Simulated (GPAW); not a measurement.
Crystal: GaAs.

```
CELL_PARAMETERS angstrom
3.99359 0.00000 0.00000
-1.99680 3.45855 0.00000
0.00000 0.00000 6.58611
ATOMIC_POSITIONS crystal
As 0.66667 0.33333 0.87402
As 0.33333 0.66667 0.37402
Ga 0.66667 0.33333 0.49998
Ga 0.33333 0.66667 0.99998
```

Measurements of this composition are mostly on another form, of space group No. 216.

| Quantity | Value |
| --- | --- |
| Program | GPAW 26.7.0 |
| Task | relaxation of cell and atoms |
| Functional | PBE |
| Dispersion | D3 |
| Potentials or basis | GPAW PAW data sets (gpaw-data 1.2.1) |
| Cutoff | 600 eV |
| Basis | pw |
| k mesh | 6 × 6 × 3 |
| Occupations | fermi-dirac, width 0.05 eV |
| Spin | no spin polarisation |

At the start: pressure 2.4 GPa; volume 22.74 Å³/atom.

**Question.** How do energy, volume and symmetry change on relaxing?

**Answer.** Over 6 steps the energy falls by 5.3 meV/atom and the volume is 23.46 Å³/atom (+3.2 %); space group P6_3mc (No. 186, to 0.05 Å).

The path:
| step | energy change (eV) | largest force (eV/Å) | pressure (GPa) | volume (Å³) |
| --- | --- | --- | --- | --- |
| 1 | 0.0000 | 0.0316 | 2.35 | 90.97 |
| 2 | -0.0032 | 0.0239 | 2.16 | 91.20 |
| 3 | -0.0087 | 0.0106 | 1.79 | 91.64 |
| 4 | -0.0146 | 0.0049 | 1.29 | 92.25 |
| 5 | -0.0193 | 0.0172 | 0.71 | 93.01 |
| 6 | -0.0213 | 0.0210 | 0.11 | 93.84 |

Final structure:
```
As Ga
1.0
     4.03532    0.00000    0.00000
    -2.01766    3.49469    0.00000
     0.00000    0.00000    6.65407
As Ga
2 2
Direct
  0.66667 0.33333 0.87370
  0.33333 0.66667 0.37370
  0.66667 0.33333 0.50030
  0.33333 0.66667 0.00030
```

Caveat: the real-space grid changes only in steps as the cell moves.

Time and hardware: the PBE+D3 cell relaxation behind this (4 atoms in its input) took 60 s of wall time on one thread of Intel Xeon Platinum 8488C (Sapphire Rapids). The host was shared with other jobs.
